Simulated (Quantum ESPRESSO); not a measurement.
# AlP (F-43m) in Quantum ESPRESSO: a series of runs

Runs on AlP. Level: PBE. Tasks: dielectric tensor.

All numbers are computed with Quantum ESPRESSO 7.5; they aren't measurements. Logs are shortened: lines on timing, memory, paths and dates and some standing lists are left out, and cuts for length are marked.

**The experiment to reproduce.**

A printed reference work, data compilation reports, for a bulk crystal of AlP at 4.2 K: band gap 2.505 eV (indirect).

From a printed reference work, textbook, for a bulk crystal of AlP: high-frequency dielectric constant 7.56.

How close the calculation comes is told below.

**1. Starting point**

Symmetry: F-43m, No. 216, cubic system. Conventional cell: a = 5.451 Å, b = 5.451 Å, c = 5.451 Å, α = 90.00°, β = 90.00°, γ = 90.00°. P (site symmetry -43m) has 4 Al at 2.36 Å as nearest neighbours. Al (site symmetry -43m) has 4 P at 2.36 Å as nearest neighbours.

**2. Dielectric tensor, PBE**

pw.in reads:

```
&CONTROL
  calculation = 'scf'
  prefix = 'pwscf'
  outdir = './tmp'
  pseudo_dir = './pseudo'
  tprnfor = .true.
  tstress = .true.
  disk_io = 'low'
/
&SYSTEM
  ibrav = 0
  nat = 2
  ntyp = 2
  ecutwfc = 45
  ecutrho = 360
  nbnd = 9
  occupations = 'smearing'
  smearing = 'fd'
  degauss = 0.00367493
/
&ELECTRONS
  conv_thr = 4d-10
  electron_maxstep = 120
  mixing_beta = 0.5
/
ATOMIC_SPECIES
P     30.9738 p_pbe_v1.5.uspp.F.UPF
Al    26.9815 al_pbe_v1.uspp.F.UPF
CELL_PARAMETERS angstrom
   0.0000000000    2.7255000000    2.7255000000
   2.7255000000    0.0000000000    2.7255000000
   2.7255000000    2.7255000000    0.0000000000
ATOMIC_POSITIONS angstrom
P      4.0882500000    4.0882500000    4.0882500000
Al     0.0000000000    0.0000000000    0.0000000000
K_POINTS automatic
2 2 2 0 0 0
```

scf2.in reads:

```
&CONTROL
  calculation = 'scf'
  prefix = 'pwscf'
  outdir = './tmp'
  pseudo_dir = './pseudo'
  tprnfor = .true.
  tstress = .true.
  disk_io = 'low'
/
&SYSTEM
  ibrav = 0
  nat = 2
  ntyp = 2
  ecutwfc = 45
  ecutrho = 360
  nbnd = 9
  occupations = 'fixed'
/
&ELECTRONS
  conv_thr = 1d-13
  electron_maxstep = 120
  mixing_beta = 0.5
  startingpot = 'file'
  startingwfc = 'file'
/
ATOMIC_SPECIES
P     30.9738 p_pbe_v1.5.uspp.F.UPF
Al    26.9815 al_pbe_v1.uspp.F.UPF
CELL_PARAMETERS angstrom
   0.0000000000    2.7255000000    2.7255000000
   2.7255000000    0.0000000000    2.7255000000
   2.7255000000    2.7255000000    0.0000000000
ATOMIC_POSITIONS angstrom
P      4.0882500000    4.0882500000    4.0882500000
Al     0.0000000000    0.0000000000    0.0000000000
K_POINTS automatic
2 2 2 0 0 0
```

ph.in reads:

```
dielectric of AlP
&INPUTPH
  prefix = 'pwscf'
  outdir = './tmp'
  tr2_ph = 1d-18
  fildyn = 'dyn'
  niter_ph = 90
  alpha_mix(1) = 0.7
  epsil = .true.
  trans = .false.
  zeu = .true.
/
0.0000000000 0.0000000000 0.0000000000
```

Potentials or basis: GBRV 1.5 PBE.

Launch:

```
$ OMP_NUM_THREADS=1 pw.x -in pw.in > pw.out
$ OMP_NUM_THREADS=1 pw.x -in scf2.in > scf2.out
$ OMP_NUM_THREADS=1 ph.x -in ph.in > ph.out
```

pw.out:

```text
This program is part of the open-source Quantum ESPRESSO suite
     for quantum simulation of materials; please cite
[... 9 lines left out ...]
     --------------------
     sticks:   dense  smooth     PW     G-vecs:    dense   smooth      PW
     Sum        1303     661    199                31283    11113    1807

     Using Slab Decomposition

     bravais-lattice index     =            0
     lattice parameter (alat)  =       7.2838  a.u.
     unit-cell volume          =     273.2531 (a.u.)^3
     number of atoms/cell      =            2
     number of atomic types    =            2
     number of electrons       =         8.00
     number of Kohn-Sham states=            9
     kinetic-energy cutoff     =      45.0000  Ry
     charge density cutoff     =     360.0000  Ry
     scf convergence threshold =      4.0E-10
     mixing beta               =       0.5000
     number of iterations used =            8  plain     mixing
     Exchange-correlation= SLA  PW   PBE  PBE
                           (   1   4   3   4   0   0   0)

     celldm(1)=   7.283834  celldm(2)=   0.000000  celldm(3)=   0.000000
     celldm(4)=   0.000000  celldm(5)=   0.000000  celldm(6)=   0.000000

     crystal axes: (cart. coord. in units of alat)
               a(1) = (   0.000000   0.707107   0.707107 )
               a(2) = (   0.707107   0.000000   0.707107 )
               a(3) = (   0.707107   0.707107   0.000000 )

     reciprocal axes: (cart. coord. in units 2 pi/alat)
               b(1) = ( -0.707107  0.707107  0.707107 )
               b(2) = (  0.707107 -0.707107  0.707107 )
               b(3) = (  0.707107  0.707107 -0.707107 )

     PseudoPot. # 1 for P  read from file:
     p_pbe_v1.5.uspp.F.UPF
     Pseudo is Ultrasoft + core correction, Zval =  5.0
     Generated by new atomic code, or converted to UPF format
     Using radial grid of  903 points,  6 beta functions with:
                l(1) =   0
                l(2) =   0
                l(3) =   1
                l(4) =   1
                l(5) =   2
                l(6) =   2
     Q(r) pseudized with  8 coefficients,  rinner =    1.300   1.300   1.300
                                                       1.300   1.300

     PseudoPot. # 2 for Al read from file:
     al_pbe_v1.uspp.F.UPF
     Pseudo is Ultrasoft + core correction, Zval =  3.0
     Generated by new atomic code, or converted to UPF format
     Using radial grid of  893 points,  3 beta functions with:
                l(1) =   0
                l(2) =   1
                l(3) =   2
     Q(r) pseudized with  8 coefficients,  rinner =    0.900   0.900   0.900
                                                       0.900   0.900

     atomic species   valence    mass     pseudopotential
     P                 5.00    30.97380     P ( 1.00)
     Al                3.00    26.98150     Al( 1.00)

     24 Sym. Ops. (no inversion) found

   Cartesian axes

     site n.     atom                  positions (alat units)
         1        P      tau(   1) = (   1.0606602   1.0606602   1.0606602  )
         2        Al     tau(   2) = (   0.0000000   0.0000000   0.0000000  )

     number of k points=     3  Fermi-Dirac smearing, width (Ry)=  0.0037
                       cart. coord. in units 2pi/alat
        k(    1) = (   0.0000000   0.0000000   0.0000000), wk =   0.2500000
        k(    2) = (  -0.3535534  -0.3535534   0.3535534), wk =   1.0000000
        k(    3) = (  -0.7071068   0.0000000   0.0000000), wk =   0.7500000

     Dense  grid:    31283 G-vectors     FFT dimensions: (  45,  45,  45)

     Smooth grid:    11113 G-vectors     FFT dimensions: (  32,  32,  32)

     Initial potential from superposition of free atoms

     starting charge       7.9974, renormalised to       8.0000
     Starting wfcs are    8 randomized atomic wfcs +    1 random wfcs

     Self-consistent Calculation

     iteration #  1     ecut=    45.00 Ry     beta= 0.50
     Davidson diagonalization with overlap
     ethr =  1.00E-02,  avg # of iterations =  5.3

     total energy              =     -22.15726905 Ry
     estimated scf accuracy    <       0.16413204 Ry

     iteration #  2     ecut=    45.00 Ry     beta= 0.50
     Davidson diagonalization with overlap
     ethr =  2.05E-03,  avg # of iterations =  1.7

     total energy              =     -22.18106866 Ry
     estimated scf accuracy    <       0.01383010 Ry

     iteration #  3     ecut=    45.00 Ry     beta= 0.50
     Davidson diagonalization with overlap
     ethr =  1.73E-04,  avg # of iterations =  1.3

     total energy              =     -22.18157970 Ry
     estimated scf accuracy    <       0.00264631 Ry

     iteration #  4     ecut=    45.00 Ry     beta= 0.50
     Davidson diagonalization with overlap
     ethr =  3.31E-05,  avg # of iterations =  2.3

     total energy              =     -22.18170733 Ry
     estimated scf accuracy    <       0.00002362 Ry

     iteration #  5     ecut=    45.00 Ry     beta= 0.50
     Davidson diagonalization with overlap
     ethr =  2.95E-07,  avg # of iterations =  6.7

     total energy              =     -22.18173242 Ry
     estimated scf accuracy    <       0.00000373 Ry

     iteration #  6     ecut=    45.00 Ry     beta= 0.50
     Davidson diagonalization with overlap
     ethr =  4.66E-08,  avg # of iterations =  1.3

     total energy              =     -22.18173324 Ry
     estimated scf accuracy    <       0.00000014 Ry

     iteration #  7     ecut=    45.00 Ry     beta= 0.50
     Davidson diagonalization with overlap
     ethr =  1.73E-09,  avg # of iterations =  3.0

     total energy              =     -22.18173329 Ry
     estimated scf accuracy    <       0.00000002 Ry

     iteration #  8     ecut=    45.00 Ry     beta= 0.50
     Davidson diagonalization with overlap
     ethr =  2.60E-10,  avg # of iterations =  2.0

     total energy              =     -22.18173330 Ry
     estimated scf accuracy    <          5.4E-10 Ry

     iteration #  9     ecut=    45.00 Ry     beta= 0.50
     Davidson diagonalization with overlap
     ethr =  6.77E-12,  avg # of iterations =  3.7

     total energy              =     -22.18173330 Ry
     estimated scf accuracy    <          4.1E-10 Ry

     iteration # 10     ecut=    45.00 Ry     beta= 0.50
     Davidson diagonalization with overlap
     ethr =  5.12E-12,  avg # of iterations =  1.7

     End of self-consistent calculation

          k = 0.0000 0.0000 0.0000 (  1411 PWs)   bands (ev):

    -6.1856   5.4165   5.4165   5.4165   8.6966   9.7414   9.7414   9.7414
    14.0489

          k =-0.3536-0.3536 0.3536 (  1404 PWs)   bands (ev):

    -4.4255  -0.3063   4.6060   4.6060   8.0885  10.0099  10.0099  13.5919
    17.2122

          k =-0.7071 0.0000 0.0000 (  1362 PWs)   bands (ev):

    -3.7187  -0.0832   3.2018   3.2018   6.7914   7.6948  16.3508  16.3508
    17.5225

     the Fermi energy is     6.1040 ev

!    total energy              =     -22.18173330 Ry
     estimated scf accuracy    <          2.0E-12 Ry
     smearing contrib. (-TS)   =      -0.00000009 Ry
     internal energy E=F+TS    =     -22.18173321 Ry

     The total energy is F=E-TS. E is the sum of the following terms:
     one-electron contribution =       3.57631247 Ry
     hartree contribution      =       2.04311866 Ry
     xc contribution           =     -10.33245382 Ry
     ewald contribution        =     -17.46871052 Ry

     convergence has been achieved in  10 iterations

     Forces acting on atoms (cartesian axes, Ry/au):

     atom    1 type  1   force =     0.00000000   -0.00000000   -0.00000000
     atom    2 type  2   force =    -0.00000000    0.00000000    0.00000000

     Total force =     0.000000     Total SCF correction =     0.000000

     Computing stress (Cartesian axis) and pressure

          total   stress  (Ry/bohr**3)                   (kbar)     P=       87.87
   0.00059735   0.00000000  -0.00000000           87.87        0.00       -0.00
   0.00000000   0.00059735   0.00000000            0.00       87.87        0.00
   0.00000000  -0.00000000   0.00059735            0.00       -0.00       87.87

=------------------------------------------------------------------------------=
   JOB DONE.
=------------------------------------------------------------------------------=
```

It took 47 s on 1 thread of Intel Xeon at 2.50GHz (Skylake/Cascade Lake), shared host; peak memory 0.16 GiB.

What came out:

| Property | Result |
| --- | --- |
| Free energy | -301.7979 eV |
| Pressure | 8.8 GPa |
| Band gap on the k mesh | 1.37 eV, indirect (least direct gap 3.28 eV) |

Caveat: the k mesh is coarse (spacing up to 1.00 Å⁻¹), so the values aren't converged; the cell is more than 3 GPa from zero pressure, which shifts response properties.

**3. Dielectric tensor, PBE**

pw.in, as its differences from that of step 2:

```diff
@@ -36,2 +36,2 @@
 K_POINTS automatic
-2 2 2 0 0 0
+4 4 4 0 0 0
```

scf2.in, as its differences from that of step 2:

```diff
@@ -36,2 +36,2 @@
 K_POINTS automatic
-2 2 2 0 0 0
+4 4 4 0 0 0
```

ph.in is that of step 2.

Potentials or basis: GBRV 1.5 PBE.

Launch:

```
$ OMP_NUM_THREADS=1 pw.x -in pw.in > pw.out
$ OMP_NUM_THREADS=1 pw.x -in scf2.in > scf2.out
$ OMP_NUM_THREADS=1 ph.x -in ph.in > ph.out
```

pw.out:

```text
This program is part of the open-source Quantum ESPRESSO suite
     for quantum simulation of materials; please cite
[... 9 lines left out ...]
     --------------------
     sticks:   dense  smooth     PW     G-vecs:    dense   smooth      PW
     Sum        1303     661    199                31283    11113    1837

     Using Slab Decomposition

     bravais-lattice index     =            0
     lattice parameter (alat)  =       7.2838  a.u.
     unit-cell volume          =     273.2531 (a.u.)^3
     number of atoms/cell      =            2
     number of atomic types    =            2
     number of electrons       =         8.00
     number of Kohn-Sham states=            9
     kinetic-energy cutoff     =      45.0000  Ry
     charge density cutoff     =     360.0000  Ry
     scf convergence threshold =      4.0E-10
     mixing beta               =       0.5000
     number of iterations used =            8  plain     mixing
     Exchange-correlation= SLA  PW   PBE  PBE
                           (   1   4   3   4   0   0   0)

     celldm(1)=   7.283834  celldm(2)=   0.000000  celldm(3)=   0.000000
     celldm(4)=   0.000000  celldm(5)=   0.000000  celldm(6)=   0.000000

     crystal axes: (cart. coord. in units of alat)
               a(1) = (   0.000000   0.707107   0.707107 )
               a(2) = (   0.707107   0.000000   0.707107 )
               a(3) = (   0.707107   0.707107   0.000000 )

     reciprocal axes: (cart. coord. in units 2 pi/alat)
               b(1) = ( -0.707107  0.707107  0.707107 )
               b(2) = (  0.707107 -0.707107  0.707107 )
               b(3) = (  0.707107  0.707107 -0.707107 )

     PseudoPot. # 1 for P  read from file:
     p_pbe_v1.5.uspp.F.UPF
     Pseudo is Ultrasoft + core correction, Zval =  5.0
     Generated by new atomic code, or converted to UPF format
     Using radial grid of  903 points,  6 beta functions with:
                l(1) =   0
                l(2) =   0
                l(3) =   1
                l(4) =   1
                l(5) =   2
                l(6) =   2
     Q(r) pseudized with  8 coefficients,  rinner =    1.300   1.300   1.300
                                                       1.300   1.300

     PseudoPot. # 2 for Al read from file:
     al_pbe_v1.uspp.F.UPF
     Pseudo is Ultrasoft + core correction, Zval =  3.0
     Generated by new atomic code, or converted to UPF format
     Using radial grid of  893 points,  3 beta functions with:
                l(1) =   0
                l(2) =   1
                l(3) =   2
     Q(r) pseudized with  8 coefficients,  rinner =    0.900   0.900   0.900
                                                       0.900   0.900

     atomic species   valence    mass     pseudopotential
     P                 5.00    30.97380     P ( 1.00)
     Al                3.00    26.98150     Al( 1.00)

     24 Sym. Ops. (no inversion) found

   Cartesian axes

     site n.     atom                  positions (alat units)
         1        P      tau(   1) = (   1.0606602   1.0606602   1.0606602  )
         2        Al     tau(   2) = (   0.0000000   0.0000000   0.0000000  )

     number of k points=     8  Fermi-Dirac smearing, width (Ry)=  0.0037
                       cart. coord. in units 2pi/alat
        k(    1) = (   0.0000000   0.0000000   0.0000000), wk =   0.0312500
        k(    2) = (   0.1767767   0.1767767  -0.1767767), wk =   0.2500000
        k(    3) = (  -0.3535534  -0.3535534   0.3535534), wk =   0.1250000
        k(    4) = (   0.3535534   0.0000000   0.0000000), wk =   0.1875000
        k(    5) = (  -0.1767767  -0.5303301   0.5303301), wk =   0.7500000
        k(    6) = (   0.0000000  -0.3535534   0.3535534), wk =   0.3750000
        k(    7) = (  -0.7071068   0.0000000   0.0000000), wk =   0.0937500
        k(    8) = (  -0.7071068   0.3535534   0.0000000), wk =   0.1875000

     Dense  grid:    31283 G-vectors     FFT dimensions: (  45,  45,  45)

     Smooth grid:    11113 G-vectors     FFT dimensions: (  32,  32,  32)

     Initial potential from superposition of free atoms

     starting charge       7.9974, renormalised to       8.0000
     Starting wfcs are    8 randomized atomic wfcs +    1 random wfcs

     Self-consistent Calculation

     iteration #  1     ecut=    45.00 Ry     beta= 0.50
     Davidson diagonalization with overlap
     ethr =  1.00E-02,  avg # of iterations =  5.2

     total energy              =     -22.29597288 Ry
     estimated scf accuracy    <       0.09946464 Ry

     iteration #  2     ecut=    45.00 Ry     beta= 0.50
     Davidson diagonalization with overlap
     ethr =  1.24E-03,  avg # of iterations =  1.9

     total energy              =     -22.30966872 Ry
     estimated scf accuracy    <       0.00804581 Ry

     iteration #  3     ecut=    45.00 Ry     beta= 0.50
     Davidson diagonalization with overlap
     ethr =  1.01E-04,  avg # of iterations =  2.5

     total energy              =     -22.30990797 Ry
     estimated scf accuracy    <       0.00153195 Ry

     iteration #  4     ecut=    45.00 Ry     beta= 0.50
     Davidson diagonalization with overlap
     ethr =  1.91E-05,  avg # of iterations =  2.0

     total energy              =     -22.30997179 Ry
     estimated scf accuracy    <       0.00000953 Ry

     iteration #  5     ecut=    45.00 Ry     beta= 0.50
     Davidson diagonalization with overlap
     ethr =  1.19E-07,  avg # of iterations =  6.4

     total energy              =     -22.30999618 Ry
     estimated scf accuracy    <       0.00000153 Ry

     iteration #  6     ecut=    45.00 Ry     beta= 0.50
     Davidson diagonalization with overlap
     ethr =  1.91E-08,  avg # of iterations =  1.9

     total energy              =     -22.30999653 Ry
     estimated scf accuracy    <       0.00000005 Ry

     iteration #  7     ecut=    45.00 Ry     beta= 0.50
     Davidson diagonalization with overlap
     ethr =  5.93E-10,  avg # of iterations =  3.5

     total energy              =     -22.30999665 Ry
     estimated scf accuracy    <          4.1E-09 Ry

     iteration #  8     ecut=    45.00 Ry     beta= 0.50
     Davidson diagonalization with overlap
     ethr =  5.06E-11,  avg # of iterations =  2.6

     End of self-consistent calculation

          k = 0.0000 0.0000 0.0000 (  1411 PWs)   bands (ev):

    -6.4639   5.1001   5.1001   5.1001   8.4088   9.6208   9.6208   9.6208
    13.9044

          k = 0.1768 0.1768-0.1768 (  1390 PWs)   bands (ev):

    -5.7990   1.8956   4.6469   4.6469   8.4059  10.2167  10.2167  12.0347
    13.3979

          k =-0.3536-0.3536 0.3536 (  1404 PWs)   bands (ev):

    -4.7595  -0.4898   4.3196   4.3196   7.8954   9.8878   9.8878  13.3684
    16.9106

          k = 0.3536 0.0000 0.0000 (  1387 PWs)   bands (ev):

    -5.5702   2.1919   3.7863   3.7863   7.9261   9.1669  12.1586  12.1586
    13.0970

          k =-0.1768-0.5303 0.5303 (  1400 PWs)   bands (ev):

    -4.4928   0.1490   2.3998   3.5219   7.8666  10.3931  11.9807  12.1998
    15.9235

          k = 0.0000-0.3536 0.3536 (  1388 PWs)   bands (ev):

    -4.8846   0.7157   2.2306   4.2398   8.8460  11.1910  11.2769  11.6949
    12.7074

          k =-0.7071 0.0000 0.0000 (  1362 PWs)   bands (ev):

    -4.0853  -0.2620   2.9588   2.9588   6.6485   7.5383  16.1524  16.1525
    17.1575

          k =-0.7071 0.3536 0.0000 (  1384 PWs)   bands (ev):

    -4.0333   0.1277   1.8867   2.2364   9.4179  11.0152  11.2222  11.4580
    16.3772

     the Fermi energy is     5.8743 ev

!    total energy              =     -22.30999665 Ry
     estimated scf accuracy    <          9.6E-11 Ry
     smearing contrib. (-TS)   =      -0.00000000 Ry
     internal energy E=F+TS    =     -22.30999665 Ry

     The total energy is F=E-TS. E is the sum of the following terms:
     one-electron contribution =       3.55259794 Ry
     hartree contribution      =       1.86882992 Ry
     xc contribution           =     -10.26271400 Ry
     ewald contribution        =     -17.46871052 Ry

     convergence has been achieved in   8 iterations

     Forces acting on atoms (cartesian axes, Ry/au):

     atom    1 type  1   force =     0.00000000   -0.00000000   -0.00000000
     atom    2 type  2   force =    -0.00000000    0.00000000    0.00000000

     Total force =     0.000000     Total SCF correction =     0.000000

     Computing stress (Cartesian axis) and pressure

          total   stress  (Ry/bohr**3)                   (kbar)     P=       30.41
   0.00020669   0.00000000   0.00000000           30.41        0.00        0.00
   0.00000000   0.00020669  -0.00000000            0.00       30.41       -0.00
   0.00000000  -0.00000000   0.00020669            0.00       -0.00       30.41

=------------------------------------------------------------------------------=
   JOB DONE.
=------------------------------------------------------------------------------=
```

Wall time 52 s (1 thread of Intel Xeon at 2.50GHz (Skylake/Cascade Lake), shared host); peak memory 0.16 GiB.

What came out:

| Property | Result |
| --- | --- |
| Free energy | -303.5430 eV |
| Pressure | 3.0 GPa |
| Band gap on the k mesh | 1.55 eV, indirect (least direct gap 3.31 eV) |

Caveat: the k mesh is coarse (spacing up to 0.50 Å⁻¹), so the values aren't converged; the cell is more than 3 GPa from zero pressure, which shifts response properties. A k mesh can miss the band edges.

[end of part 1 of 3]
